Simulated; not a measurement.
**Si2W: a trial structure relaxed**

Where does Si2W go from the start given, cubic Laves (C15) type (Fd-3m, No. 227)?

Program: an electronic-structure code. Level of theory: DFT r2SCAN, scalar-relativistic, plane waves, PAW. These are calculated values, not measurements.

## (1) The system as given

It takes space group Fd-3m (No. 227, cubic). Conventional cell: a = 6.905 Å, b = 6.905 Å, c = 6.905 Å, α = 90.00°, β = 90.00°, γ = 90.00°. Si (site symmetry -3m) has 6 Si at 2.44 Å and 6 W at 2.86 Å as nearest neighbours. W (site symmetry -43m) has 12 Si at 2.86 Å and 4 W at 2.99 Å as nearest neighbours.

Structure file:

```
CELL_PARAMETERS angstrom
0.00000 3.45265 3.45265
3.45265 0.00000 3.45265
3.45265 3.45265 0.00000
ATOMIC_POSITIONS crystal
Si 0.62500 0.62500 0.62500
Si 0.12500 0.62500 0.62500
Si 0.62500 0.62500 0.12500
Si 0.62500 0.12500 0.62500
W 0.00000 0.00000 0.00000
W 0.25000 0.25000 0.25000
```

This is candidate A: cubic Laves (C15) type (Fd-3m, No. 227).

## (2) Quick check of gap, pressure and forces (candidate A)

The input, input.yaml:

```yaml
crystal:
  lattice:
    - [0.0, 3.452651238, 3.452651238]
    - [3.452651238, 0.0, 3.452651238]
    - [3.452651238, 3.452651238, 0.0]
  atoms:
    - { symbol: Si, position: [0.625, 0.625, 0.625] }
    - { symbol: Si, position: [0.125, 0.625, 0.625] }
    - { symbol: Si, position: [0.625, 0.625, 0.125] }
    - { symbol: Si, position: [0.625, 0.125, 0.625] }
    - { symbol: W, position: [0.0, 0.0, 0.0] }
    - { symbol: W, position: [0.25, 0.25, 0.25] }
basis:
  ecutwfc: 500
kpoints:
  mp_grid: { grid: [4, 4, 4] }
hamiltonian:
  xc: r2scan
scf:
  occupations: { method: gaussian, width: 0.1 }
  lower_state_search: "off"
output:
  forces: true
  stress: true
  eigenvalues: true
```

Started as:

```bash
dft run input.yaml --threads 1 --pin off --max-ram 3072MiB --backend cpu --events-out ev --progress --plain --runs-dir out
```

Log, shortened:

```text
[...]
SCF converged after 8 iterations
Free energy (F): -23347.328399 eV
[...]
E sigma→0 (E₀):  -23347.323661 eV
Entropy (-TS):   -0.009477 eV (-1.580 meV/atom)
Fermi energy:    16.744677 eV
[...]
--- Forces (eV/Å), atoms counted from 1 ---
  atom   1  Si    -0.00000000    -0.00000000    -0.00000000
  atom   2  Si    -0.00000000     0.00000000     0.00000000
  atom   3  Si    -0.00000000     0.00000000     0.00000000
  atom   4  Si    -0.00000000     0.00000000    -0.00000000
  atom   5  W      0.00000000    -0.00000000     0.00000000
  atom   6  W     -0.00000000     0.00000000    -0.00000000
[...]
--- Stress (GPa, compression-positive) ---
      -12.927967      -0.000000      -0.000000
        0.000000     -12.927967      -0.000000
       -0.000000      -0.000000     -12.927967
  P = ⅓ Tr σ = -12.9280 GPa (-129.280 kbar)
--- Band table (eV; the first three rows and the last of 8) ---
[...]
```

It took 4 s on 1 thread of Arm Neoverse V2, shared host; peak memory 0.52 GiB.

Read-out: pressure -12.9 GPa, largest force 0.00 eV/Å, gap on this mesh none (metal). With stress or forces this large, a rough relaxation on a coarse mesh goes ahead of the careful one.

## (3) Coarse relaxation (candidate A)

Edit input.yaml of step 2 so:

```diff
@@ -25 +25,6 @@
   eigenvalues: true
+relax:
+  adjacent_minimum: "off"
+  f_tol: 0.04
+  max_steps: 70
+  cell: { stress_tol: 0.4 }
```

Started as:

```bash
dft run input.yaml --threads 1 --pin off --max-ram 3072MiB --backend cpu --events-out ev --progress --plain --runs-dir out
```

Log:

```text
Warning: RAYON_NUM_THREADS=1 ignored (pool sized by the plan → 1); use --threads N
Engine: dft, aarch64-unknown-linux-gnu
Pseudopotentials: kind: paw
Pseudopotential: Si, paw, valence charge 4, recommended cutoff 500 eV (meta_gga), Si.paw
Pseudopotential: W, paw, valence charge 14, recommended cutoff 500 eV (meta_gga), W.paw
Functional definition: r2SCAN
  parameter k0 = 0.174
  parameter k1 = 0.065
  parameter a1 = 4.9479
  exchange = r2scan_x(k0 = k0, k1 = k1, a1 = a1)
  correlation = r2scan_c
Crystal: 6 atoms, lattice volume = 82.317 Å³
Basis set: ecut = 500 eV, 2085 PW (Γ), exchange–correlation on 144×144×144 points (64 copies of the dense FFT grid, shifted against one another)
Bands: 28, of which v1, the nominal top of the filled ones, is band 22 counted from 1 (21 counted from 0)
Symmetry: 48 space group operations
Space group: Fd-3m (ITA 227), of the structure as read, at distance tolerance 4.4e-5 Å
k-points: 8 of 64
Non-local potential: Si, projectors of the file, l = 0: 2, l = 1: 2, l = 2: 2
Non-local potential: W, projectors of the file, l = 0: 3, l = 1: 2, l = 2: 2, l = 3: 1
PAW form: soft (Blöchl's): semilocal exchange-correlation on the pseudo side does not see the compensation charge
PAW frozen core: Si, regenerated for the run's functional (the file was generated under x = pbe(κ = 0.804, μ = 0.2195149727645171), c = pbe(β = 0.06672455060314922))
PAW frozen core: W, regenerated for the run's functional (the file was generated under x = pbe(κ = 0.804, μ = 0.2195149727645171), c = pbe(β = 0.06672455060314922))
PAW one-centre angular grid: Si, 302 points (default); XC on 160 Gauss nodes
PAW one-centre angular grid: W, 590 points (default); XC on 160 Gauss nodes
Initial density: superposition of atomic densities (neutral atoms: chi_scale 0, normalization atom), corrected by the library's trained network
Initial wavefunctions: pseudopotential atomic-orbital guess
Functional: x = r2scan, c = r2scan; τ floored in thin density (d = 2e-4 eV/Å³)
SCF iter   1: F=-23347.302917 eV  HF=-23347.245956 eV  |F-HF|=5.70e-2  |Δ(HF+E_count)|=         —  Δρ=1.07e-2  dr2=9.95e-2  dr2_τ=1.04e-1  ethr=1.77e-3  ⟨swp⟩=5.9  Hψ=1064  notcnv=0
preconditioner: auto → none  [insulator: Δε(μ)=0.256 eV  Ē_g=7.274 eV  σ=0.100 eV  W_gap=0.89  n_scr=14 (ndim 8)  ℏωp=21.7 eV  f_vac=0.000  D(μ)=2.01/eV (n_scr^D=14)  ε∞_Penn≈9.9]
SCF iter   2: F=-23347.292685 eV  HF=-23347.339263 eV  |F-HF|=4.66e-2  |Δ(HF+E_count)|=   9.33e-2  Δρ=7.66e-3  dr2=7.21e-2  dr2_τ=2.47e-3  ethr=2.26e-4  ⟨swp⟩=2.1  Hψ=447  notcnv=0  defer=9
SCF iter   3: F=-23347.292695 eV  HF=-23347.338459 eV  |F-HF|=4.58e-2  |Δ(HF+E_count)|=   8.04e-4  Δρ=5.49e-3  dr2=5.49e-2  dr2_τ=6.23e-3  ethr=1.64e-4  ⟨swp⟩=2.0  Hψ=380  notcnv=0  defer=9
SCF iter   4: F=-23347.328359 eV  HF=-23347.328493 eV  |F-HF|=1.34e-4  |Δ(HF+E_count)|=   9.97e-3  Δρ=6.21e-4  dr2=2.46e-4  dr2_τ=4.99e-5  ethr=1.25e-4  ⟨swp⟩=2.0  Hψ=314  notcnv=0  defer=9
SCF iter   5: F=-23347.328377 eV  HF=-23347.328383 eV  |F-HF|=6.82e-6  |Δ(HF+E_count)|=   1.10e-4  Δρ=3.37e-4  dr2=7.53e-5  dr2_τ=1.61e-6  ethr=5.58e-7  ⟨swp⟩=2.0  Hψ=427  notcnv=0  defer=9
SCF iter   6: F=-23347.328399 eV  HF=-23347.328399 eV  |F-HF|=1.62e-7  |Δ(HF+E_count)|=   1.57e-5  Δρ=3.97e-5  dr2=8.24e-7  dr2_τ=2.09e-7  ethr=1.71e-7  ⟨swp⟩=2.8  Hψ=380  notcnv=0  defer=10
SCF iter   7: F=-23347.328399 eV  HF=-23347.328399 eV  |F-HF|=2.99e-8  |Δ(HF+E_count)|=   1.57e-8  Δρ=1.36e-5  dr2=1.07e-7  dr2_τ=4.63e-9  ethr=2.27e-10  ⟨swp⟩=9.6  Hψ=1119  notcnv=0
SCF iter   8: F=-23347.328399 eV  HF=-23347.328399 eV  |F-HF|=3.10e-9  |Δ(HF+E_count)|=   1.69e-8  Δρ=3.91e-6  dr2=1.09e-8  dr2_τ=1.09e-10  ethr=2.27e-10  ⟨swp⟩=3.9  Hψ=651  notcnv=0
SCF 1 converged in 8 iterations: F = -23347.328399 eV  dr2 = 1.09e-8
relax step   1: F+E_penalty+E_count = -23347.32839911 eV  Δ(F+E_penalty+E_count) = +0.000e0 eV  max|allowed force component| = 1.002e-17 eV/Å  Δτ_max = 0.0000 Å  P = -12.928 GPa  Ω = 82.317 Å³  (8 SCF iters, dr2 threshold 1.00e-7 eV, accepted)
Crystal: 6 atoms, lattice volume = 76.265 Å³
Basis set: ecut = 500 eV, 1917 PW (Γ), exchange–correlation on 144×144×144 points (64 copies of the dense FFT grid, shifted against one another)
Initial density: handed on by an earlier stage of this run
Initial wavefunctions: those handed on with the density
iter 1 solved again at ethr=3.84e-5 eV; its pass at ethr=3.10e-3 eV (dr2=1.69e-2 eV) is discarded
SCF iter   1: F=-23347.540769 eV  HF=-23347.347326 eV  |F-HF|=1.93e-1  |Δ(HF+E_count)|=         —  Δρ=4.24e-3  dr2=1.75e-2  dr2_τ=2.11e-1  ethr=3.84e-5  ⟨swp⟩=2.4  Hψ=1327  notcnv=0
preconditioner: auto → none  [insulator: Δε(μ)=0.194 eV  Ē_g=7.824 eV  σ=0.100 eV  W_gap=0.81  n_scr=14 (ndim 8)  ℏωp=22.5 eV  f_vac=0.000  D(μ)=2.60/eV (n_scr^D=14)  ε∞_Penn≈9.3]
SCF iter   2: F=-23347.552469 eV  HF=-23347.554707 eV  |F-HF|=2.24e-3  |Δ(HF+E_count)|=   2.07e-1  Δρ=2.66e-3  dr2=5.01e-3  dr2_τ=8.07e-4  ethr=3.84e-5  ⟨swp⟩=2.0  Hψ=480  notcnv=0
SCF iter   3: F=-23347.552552 eV  HF=-23347.554860 eV  |F-HF|=2.31e-3  |Δ(HF+E_count)|=   1.53e-4  Δρ=1.61e-3  dr2=3.30e-3  dr2_τ=1.93e-4  ethr=1.14e-5  ⟨swp⟩=2.0  Hψ=349  notcnv=0
SCF iter   4: F=-23347.553900 eV  HF=-23347.554562 eV  |F-HF|=6.62e-4  |Δ(HF+E_count)|=   2.99e-4  Δρ=6.39e-4  dr2=7.62e-4  dr2_τ=7.72e-5  ethr=7.51e-6  ⟨swp⟩=2.0  Hψ=356  notcnv=0
SCF iter   5: F=-23347.554403 eV  HF=-23347.554417 eV  |F-HF|=1.38e-5  |Δ(HF+E_count)|=   1.45e-4  Δρ=1.46e-4  dr2=2.22e-5  dr2_τ=5.58e-7  ethr=1.73e-6  ⟨swp⟩=2.2  Hψ=329  notcnv=0
SCF iter   6: F=-23347.554426 eV  HF=-23347.554427 eV  |F-HF|=2.69e-7  |Δ(HF+E_count)|=   9.45e-6  Δρ=3.41e-5  dr2=6.60e-7  dr2_τ=1.65e-7  ethr=5.03e-8  ⟨swp⟩=2.4  Hψ=337  notcnv=0
SCF iter   7: F=-23347.554427 eV  HF=-23347.554427 eV  |F-HF|=2.25e-8  |Δ(HF+E_count)|=   9.55e-8  Δρ=9.81e-6  dr2=3.64e-8  dr2_τ=4.62e-9  ethr=1.36e-9  ⟨swp⟩=6.0  Hψ=983  notcnv=0
SCF 2 converged in 7 iterations: F = -23347.554427 eV  dr2 = 3.64e-8
relax step   2: F+E_penalty+E_count = -23347.55442665 eV  Δ(F+E_penalty+E_count) = -2.260e-1 eV  max|allowed force component| = 1.072e-16 eV/Å  Δτ_max = 0.0000 Å  P = +2.138 GPa  Ω = 76.265 Å³  energy of the carried Pulay correction = +1.683e-3 eV  (7 SCF iters, dr2 threshold 6.00e-7 eV, accepted)
Crystal: 6 atoms, lattice volume = 77.069 Å³
iter 1 solved again at ethr=5.97e-7 eV; its pass at ethr=3.10e-3 eV (dr2=2.63e-4 eV) is discarded
SCF iter   1: F=-23347.558622 eV  HF=-23347.554070 eV  |F-HF|=4.55e-3  |Δ(HF+E_count)|=         —  Δρ=5.87e-4  dr2=2.62e-4  dr2_τ=4.32e-3  ethr=5.97e-7  ⟨swp⟩=3.1  Hψ=1345  notcnv=0
preconditioner: auto → none  [insulator: Δε(μ)=0.209 eV  Ē_g=7.741 eV  σ=0.100 eV  W_gap=0.83  n_scr=14 (ndim 8)  ℏωp=22.4 eV  f_vac=0.000  D(μ)=2.34/eV (n_scr^D=14)  ε∞_Penn≈9.4]
SCF iter   2: F=-23347.558840 eV  HF=-23347.558846 eV  |F-HF|=5.46e-6  |Δ(HF+E_count)|=   4.78e-3  Δρ=3.48e-4  dr2=6.15e-5  dr2_τ=5.38e-6  ethr=5.96e-7  ⟨swp⟩=2.0  Hψ=400  notcnv=0
SCF iter   3: F=-23347.558840 eV  HF=-23347.558850 eV  |F-HF|=1.01e-5  |Δ(HF+E_count)|=   4.16e-6  Δρ=8.86e-5  dr2=1.33e-5  dr2_τ=1.45e-6  ethr=1.40e-7  ⟨swp⟩=2.0  Hψ=334  notcnv=0
SCF iter   4: F=-23347.558823 eV  HF=-23347.558855 eV  |F-HF|=3.20e-5  |Δ(HF+E_count)|=   5.31e-6  Δρ=1.28e-4  dr2=3.57e-5  dr2_τ=2.14e-6  ethr=3.01e-8  ⟨swp⟩=2.8  Hψ=430  notcnv=0  recentre
SCF iter   5: F=-23347.558848 eV  HF=-23347.558848 eV  |F-HF|=5.80e-7  |Δ(HF+E_count)|=   7.10e-6  Δρ=2.40e-5  dr2=8.04e-7  dr2_τ=2.43e-8  ethr=3.01e-8  ⟨swp⟩=2.0  Hψ=321  notcnv=0
SCF iter   6: F=-23347.558848 eV  HF=-23347.558848 eV  |F-HF|=1.71e-10  |Δ(HF+E_count)|=   1.21e-7  Δρ=2.61e-6  dr2=2.60e-9  dr2_τ=1.29e-10  ethr=1.36e-9  ⟨swp⟩=5.0  Hψ=911  notcnv=0
SCF 3 converged in 6 iterations: F = -23347.558848 eV  dr2 = 2.60e-9
relax step   3: F+E_penalty+E_count = -23347.55884797 eV  Δ(F+E_penalty+E_count) = -4.421e-3 eV  max|allowed force component| = 1.095e-16 eV/Å  Δτ_max = 0.0000 Å  P = -0.260 GPa  Ω = 77.069 Å³  energy of the carried Pulay correction = +1.452e-3 eV  (6 SCF iters, dr2 threshold 6.00e-7 eV, accepted)
Initial wavefunctions: pseudopotential atomic-orbital guess (no wavefunctions were taken with the density)
iter 1 solved again at ethr=1.79e-7 eV; its pass at ethr=3.10e-3 eV (dr2=7.86e-5 eV) is discarded
SCF iter   1: F=-23347.557526 eV  HF=-23347.557523 eV  |F-HF|=2.64e-6  |Δ(HF+E_count)|=         —  Δρ=1.40e-4  dr2=1.60e-6  dr2_τ=2.12e-5  ethr=1.79e-7  ⟨swp⟩=3.2  Hψ=1697  notcnv=0
preconditioner: auto → none  [insulator: Δε(μ)=0.208 eV  Ē_g=7.743 eV  σ=0.100 eV  W_gap=0.83  n_scr=14 (ndim 8)  ℏωp=22.4 eV  f_vac=0.000  D(μ)=2.35/eV (n_scr^D=14)  ε∞_Penn≈9.4]
SCF iter   2: F=-23347.557518 eV  HF=-23347.557518 eV  |F-HF|=4.52e-7  |Δ(HF+E_count)|=   5.32e-6  Δρ=6.91e-5  dr2=3.95e-7  dr2_τ=5.61e-7  ethr=3.63e-9  ⟨swp⟩=2.5  Hψ=395  notcnv=0
SCF iter   3: F=-23347.557518 eV  HF=-23347.557518 eV  |F-HF|=2.40e-7  |Δ(HF+E_count)|=   5.36e-7  Δρ=1.13e-5  dr2=2.76e-7  dr2_τ=1.75e-8  ethr=8.98e-10  ⟨swp⟩=2.6  Hψ=391  notcnv=0
SCF iter   4: F=-23347.557518 eV  HF=-23347.557518 eV  |F-HF|=1.88e-9  |Δ(HF+E_count)|=   5.45e-8  Δρ=2.60e-6  dr2=1.18e-9  dr2_τ=3.98e-10  ethr=8.73e-12  ⟨swp⟩=5.0  Hψ=1030  notcnv=0
SCF 4 converged in 4 iterations: F = -23347.557518 eV  dr2 = 1.18e-9
relax step   4: F+E_penalty+E_count = -23347.55751823 eV  Δ(F+E_penalty+E_count) = +1.330e-3 eV  max|allowed force component| = 1.018e-16 eV/Å  Δτ_max = 0.0000 Å  P = -0.268 GPa  Ω = 77.069 Å³  stress off target by 2.68e-1 GPa  SCF on the basis re-selected at this cell (its energy is not comparable with the rows above)  (4 SCF iters)
basis re-selected at this cell: Δ(F+E_penalty+E_count) = +1.330e-3 eV, ΔP = -0.008 GPa vs the last step (what re-selecting the basis moved, of the pressure what is left beyond the Pulay correction that the steps carried, after the strain that the cell walked since its last selection, with what the two solves' SCF thresholds leave and, on support functions, any second-order correction that the steps lacked; it is no measure of the basis error at this ecutwfc). This SCF's stress stands 2.68e-1 GPa from its target on what of the cell is left free (relax.cell.stress_tol is 4.00e-1 GPa) and its largest allowed force component is 1.02e-16 eV/Å (relax.f_tol is 4.00e-2 eV/Å): within both
SCF converged after 4 iterations
Free energy (F): -23347.557518 eV
Harris-Foulkes:  -23347.557518 eV  (|F-HF|=1.88e-9)
Internal energy: -23347.545786 eV  (E = F + TS)
E sigma→0 (E₀):  -23347.551652 eV
Entropy (-TS):   -0.011732 eV (-1.955 meV/atom)
Fermi energy:    18.081933 eV
--- Per-component energies (eV) ---
  E_band       = -155.114169
  E_kinetic    = 1091.316488
  E_local      = -1785.459447  (includes V_loc(G=0)·N_el)
  E_nonlocal   = 96.076447
  E_hartree    = 709.896869
  E_xc         = -714.342414
  E_vxc        = -735.399830  (∫ρ·V_xc dr)
  E_paw        = -19264.732681  (= ΣΔE_a)
  E_vpaw       = -277.476064  (= ΣTr[D̂ρ^β])
  E_aug_tail   = -0.000081  (compensation charges beyond the density's cutoff)
  E_vtau       = 36.034105  (kinetic-family band-sum trace: ∫τ·v_τ [+ j·A + Jᵃ·Aᵃ] dr)
  E_ewald      = -3478.819338
  E_core_change = -1.481630  (= ΣΔE_core)
  E_smearing   = -0.011732  (= −TS)
  E_closure    = -0.000000  (closes the sum)
  Σ components = -23347.557518   (vs F -23347.557518, Δ=0.00e0)
--- Forces (eV/Å), atoms counted from 1 ---
  atom   1  Si    -0.00000000     0.00000000    -0.00000000
  atom   2  Si    -0.00000000     0.00000000    -0.00000000
  atom   3  Si    -0.00000000     0.00000000    -0.00000000
  atom   4  Si     0.00000000     0.00000000    -0.00000000
  atom   5  W     -0.00000000    -0.00000000    -0.00000000
  atom   6  W      0.00000000     0.00000000     0.00000000
  max |Σ_I F_I| component: 1.85e-17 eV/Å
--- Stress (GPa, compression-positive) ---
       -0.267503       0.000000       0.000000
        0.000000      -0.267503       0.000000
       -0.000000       0.000000      -0.267503
  P = ⅓ Tr σ = -0.2675 GPa (-2.675 kbar)
--- Band table (eV; the first three rows and the last of 8) ---
  k-point 0: bands = ["-58.2800", "-58.2221", "-22.0293", "-22.0293", "-22.0293", "-21.7619", "-21.7619", "-21.7619", "1.6750", "8.9229", "10.9814", "10.9814", "10.9814", "11.0895", "11.0895", "11.0895", "11.5515", "11.5515", "15.0824", "17.9875", "17.9875", "17.9875", "19.0684", "19.0684", "20.3207", "20.3207", "20.3207", "22.0652"]
  k-point 1: bands = ["-58.2739", "-58.2282", "-22.0456", "-22.0456", "-22.0293", "-21.7667", "-21.7457", "-21.7457", "2.3058", "7.0243", "9.7851", "9.8053", "9.8053", "11.5840", "11.5840", "13.1420", "13.1420", "13.6094", "16.0752", "17.2293", "18.0046", "18.0046", "18.2127", "18.2127", "19.4542", "19.4542", "20.0970", "22.3086"]
  k-point 2: bands = ["-58.2655", "-58.2366", "-22.0603", "-22.0603", "-22.0306", "-21.7700", "-21.7311", "-21.7311", "3.4947", "5.0851", "9.3429", "9.3429", "9.5483", "12.0768", "12.0768", "13.8069", "14.1323", "14.1323", "16.9094", "16.9094", "17.2178", "18.4588", "18.8846", "18.8846", "19.3274", "19.3274", "20.4058", "21.0115"]
  k-point 7: bands = ["-58.2511", "-58.2511", "-22.0936", "-22.0936", "-21.8989", "-21.8989", "-21.7008", "-21.7008", "4.5597", "4.5597", "8.0756", "8.0756", "11.9626", "11.9626", "12.6459", "12.6459", "14.7105", "14.7105", "15.7693", "15.7693", "17.1548", "17.1548", "19.3468", "19.3468", "19.8438", "19.8438", "20.6015", "20.6015"]
--- Relaxed structure (3 steps of the walk, 3 accepted, 1 SCFs on fresh bases) ---
  F+E_penalty+E_count = -23347.55751823 eV   max|allowed force component| = 1.018e-16 eV/Å   (the final SCF, on the basis selected at the relaxed cell)
  cell:  # Å, volume = 77.0691 Å³
    - [4.9679877320732e-34, 3.3776669394514727, 3.3776669394514727]
    - [3.3776669394514727, 1.8470723619246515e-34, 3.3776669394514727]
    - [3.3776669394514727, 3.3776669394514727, 5.73229353700754e-35]
  atoms:
    - { symbol: Si, position: [0.625, 0.625, 0.625] }
    - { symbol: Si, position: [0.1250000000000001, 0.625, 0.625] }
    - { symbol: Si, position: [0.625, 0.625, 0.1250000000000001] }
    - { symbol: Si, position: [0.625, 0.1250000000000001, 0.625] }
    - { symbol: W, position: [9.696339654280123e-36, -1.0557025983143187e-34, 2.6159538068538504e-35] }
    - { symbol: W, position: [0.25, 0.25, 0.25] }
```

Run time: 14 s. Hardware: 1 thread of Arm Neoverse V2, shared host; peak memory 0.53 GiB.

The steps of the relaxation:

```csv
step,energy from step 1 (eV/cell),largest force component (eV/Å),pressure (GPa),volume (Å³)
1,0.0000,0.0000,-12.93,82.32
2,-0.2260,0.0000,2.14,76.27
3,-0.2304,0.0000,-0.26,77.07
4,-0.2291,0.0000,-0.27,77.07
```

Step 1 is the start. Step 4 repeats the geometry before it on a plane-wave basis chosen anew for that cell, so its energy need not be comparable with the rows above.

Lengths and angles in the start's conventional setting:

|  | before | after | change |
| --- | --- | --- | --- |
| a (Å) | 6.905 | 6.755 | -2.2 % |
| b (Å) | 6.905 | 6.755 | -2.2 % |
| c (Å) | 6.905 | 6.755 | -2.2 % |
| volume (Å³/atom) | 13.72 | 12.84 | -6.4 % |
| shortest distance (Å) | 2.441 | 2.388 | -2.2 % |
| space group (0.01 Å) | Fd-3m | Fd-3m | same |

Forces and stress were held to the start's 48 operations: a distortion of lower symmetry was not tested.

## (4) Full relaxation (candidate A)

The input, input.yaml:

```yaml
crystal:
  lattice:
    - [0.0, 3.3776669395, 3.3776669395]
    - [3.3776669395, 0.0, 3.3776669395]
    - [3.3776669395, 3.3776669395, 0.0]
  atoms:
    - { symbol: Si, position: [0.125, 0.125, 0.125] }
    - { symbol: Si, position: [0.625, 0.125, 0.125] }
    - { symbol: Si, position: [0.125, 0.125, 0.625] }
    - { symbol: Si, position: [0.125, 0.625, 0.125] }
    - { symbol: W, position: [0.5, 0.5, 0.5] }
    - { symbol: W, position: [0.75, 0.75, 0.75] }
basis:
  ecutwfc: 500
kpoints:
  mp_grid: { grid: [10, 10, 10] }
hamiltonian:
  xc: r2scan
scf:
  occupations: { method: gaussian, width: 0.1 }
output:
  forces: true
  stress: true
  eigenvalues: true
relax:
  adjacent_minimum: "off"
  f_tol: 0.01
  max_steps: 80
  cell: { stress_tol: 0.05 }
```

Started as:

```bash
dft run input.yaml --threads 1 --pin off --max-ram 3072MiB --backend cpu --events-out ev --progress --plain --runs-dir out
```

Log, shortened:

```text
Warning: RAYON_NUM_THREADS=1 ignored (pool sized by the plan → 1); use --threads N
[...]
[... 4 set-up lines as earlier in the session ...]
[...]
Crystal: 6 atoms, lattice volume = 77.069 Å³
Basis set: ecut = 500 eV, 1917 PW (Γ), exchange–correlation on 144×144×144 points (64 copies of the dense FFT grid, shifted against one another)
Bands: 28, of which v1, the nominal top of the filled ones, is band 22 counted from 1 (21 counted from 0)
[... 1 set-up line as earlier in the session ...]
Space group: Fd-3m (ITA 227), of the structure as read, at distance tolerance 4.3e-5 Å
k-points: 47 of 1000
[...]
        0.000000       0.000000      -0.008993
  P = ⅓ Tr σ = -0.0090 GPa (-0.090 kbar)
--- Band table (eV; the first three rows and the last of 47) ---
[...]
--- Relaxed structure (2 steps of the walk, 2 accepted, 1 SCFs on fresh bases) ---
  F+E_penalty+E_count = -23347.52680007 eV   max|allowed force component| = 8.943e-17 eV/Å   (the final SCF, on the basis selected at the relaxed cell)
  cell:  # Å, volume = 77.1813 Å³
    - [-9.553822561679232e-36, 3.3793051622531505, 3.3793051622531505]
    - [3.3793051622531505, -3.144799926552747e-35, 3.3793051622531505]
    - [3.3793051622531505, 3.3793051622531505, 3.582683460629712e-36]
  atoms:
    - { symbol: Si, position: [0.12499999999999999, 0.12499999999999999, 0.12499999999999999] }
    - { symbol: Si, position: [0.6249999999999998, 0.125, 0.125] }
    - { symbol: Si, position: [0.12499999999999999, 0.12499999999999999, 0.6249999999999998] }
    - { symbol: Si, position: [0.125, 0.6249999999999998, 0.125] }
    - { symbol: W, position: [0.49999999999999994, 0.49999999999999994, 0.49999999999999994] }
    - { symbol: W, position: [0.75, 0.75, 0.75] }
```

Wall time 36 s (1 thread of Arm Neoverse V2, shared host); peak memory 0.61 GiB.

Relaxation path:

| step | E - E(step 1) (eV/cell) | largest force component (eV/Å) | pressure (GPa) | volume (Å³) |
| --- | --- | --- | --- | --- |
| 1 | 0.0000 | 0.0000 | 0.32 | 77.07 |
| 2 | -0.0001 | 0.0000 | -0.01 | 77.18 |
| 3 | -0.0001 | 0.0000 | -0.01 | 77.18 |

Step 1 is the start. Step 3 repeats the geometry before it on a plane-wave basis chosen anew for that cell, so its energy need not be comparable with the rows above.

Lengths and angles in the start's conventional setting:

|  | before | after | change |
| --- | --- | --- | --- |
| a (Å) | 6.755 | 6.759 | 0.0 % |
| b (Å) | 6.755 | 6.759 | 0.0 % |
| c (Å) | 6.755 | 6.759 | 0.0 % |
| volume (Å³/atom) | 12.84 | 12.86 | +0.1 % |
| shortest distance (Å) | 2.388 | 2.390 | 0.0 % |
| space group (0.01 Å) | Fd-3m | Fd-3m | same |

Forces and stress were held to the start's 48 operations: a distortion of lower symmetry was not tested.

[end of part 1 of 2]
